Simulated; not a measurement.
## MnO: the effect of functional

MnO:

```xyz
2
Lattice="3.0104 -1.7396 0.0000 3.0104 1.7396 0.0000 -2.0107 0.0000 2.8473" Properties=species:S:1:pos:R:3 pbc="T T T"
Mn    2.0049    0.0000    1.4255
O     4.0131    0.0000    0.7099
```

The cell comes from a database or a generator and needn't be the stable form of this composition.

The cell isn't the ideal one: volume scaled by 1.04.

Alike in all runs:

```yaml
Program: an electronic-structure code
Task: single point
Potentials_or_basis: all-electron LAPW, scalar-relativistic
Cutoff: 355 eV (chosen from the basis error)
Basis_error_allowed: 0.001 eV/atom
k_mesh: 9 × 9 × 9
Occupations: fermi-dirac, width 0.05 eV
Spin: collinear spin, ferromagnetic start
Starting_moments: "[4.0, 0.0] μB"
```

Problem. One run gave: pressure -11.6 GPa. Which functional did it use?
A. LDA
B. r2SCAN
C. PBEsol

Solution. C.

```csv
functional,pressure (GPa)
LDA,-15.5
PBEsol,-11.6
r2SCAN,-10.0
```

Caveats: a cell with one magnetic atom can't hold antiferromagnetic order, which such compounds often take.

Wall-clock times with 2 atoms in the input: LDA single point, 2.4 min; PBEsol single point, 2.4 min; r2SCAN single point, 2.9 min. They ran on 2 threads of Arm Neoverse N1. Each time covers all that its run computed. The hosts were shared, so the times are rough. The program was a development build.
